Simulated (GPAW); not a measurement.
Runs of GPAW 26.7.0 on TiNi. It takes space group Pm-3m (No. 221, cubic). The conventional cell has a = 2.988 Å, b = 2.988 Å, c = 2.988 Å, α = 90.00°, β = 90.00°, γ = 90.00°. Ni (site symmetry m-3m) has 8 Ti at 2.59 Å as nearest neighbours. Around Ti (site symmetry m-3m) lie 8 Ni at 2.59 Å. The cell comes from a database or a generator and needn't be the stable form of this composition.

| task | level | potentials or basis | cell | smearing | band path | band points | optimizer | fmax | max steps | gap on the mesh (eV) | pressure (GPa) | moment (μB) |
| --- | --- | --- | --- | --- | --- | --- | --- | --- | --- | --- | --- | --- |
| single point | PBE | GPAW PAW data sets (gpaw-data 1.2.1), pw | as given | gaussian 0.011 eV | - | - | - | - | - | none | 4.1 | 0.35 |
| band structure | PBE | GPAW PAW data sets (gpaw-data 1.2.1), pw | as given | fermi-dirac 0.05 eV | GXMGRX,MR | 100 | - | - | - | - | (a) | 0.00 |
| relaxation of cell and atoms | revPBE+D3(BJ) | the program's PAW data sets (release 1.2.1) made for this functional, pw | relaxed | fermi-dirac 0.05 eV | - | - | BFGS | 0.02 eV/Å | 40 | none | 0.2 | 0.00 |
| relaxation of cell and atoms | LDA | the program's PAW data sets (release 1.2.1) made for this functional, pw | relaxed | fermi-dirac 0.05 eV | - | - | FIRE | 0.05 eV/Å | 40 | none | 0.6 | 0.00 |
| band structure | LDA | the program's PAW data sets (release 1.2.1) made for this functional, pw | as given | fermi-dirac 0.05 eV | GXMGRX,MR | 60 | - | - | - | - | -8.5 | 0.00 |

Alike in all rows: spin collinear, ferromagnetic start; k mesh 9 × 9 × 9; cutoff (eV) 600.

Task: Fill in the values left out.

Result: (a) 4.0.

Caveats: the stock nickel data set gives pressures a few GPa off other programs; each step starts from the last one's moments, so a moment once lost doesn't come back (some runs); the real-space grid changes only in steps as the cell moves (some runs); pairwise dispersion overbinds metals, which lowers pressure and volume (some runs).

A gap of «none» marks a metal or a gap under the smearing width.

Wall-clock times with 2 atoms in the input: PBE single point, 56 s; LDA band structure, 81 s; PBE band structure, 1.8 min; revPBE+D3(BJ) cell relaxation, 2.3 min; LDA cell relaxation, 4 min. They ran on one thread of Arm Neoverse V1. Each time covers all that its run computed. The hosts were shared, so the times are rough.
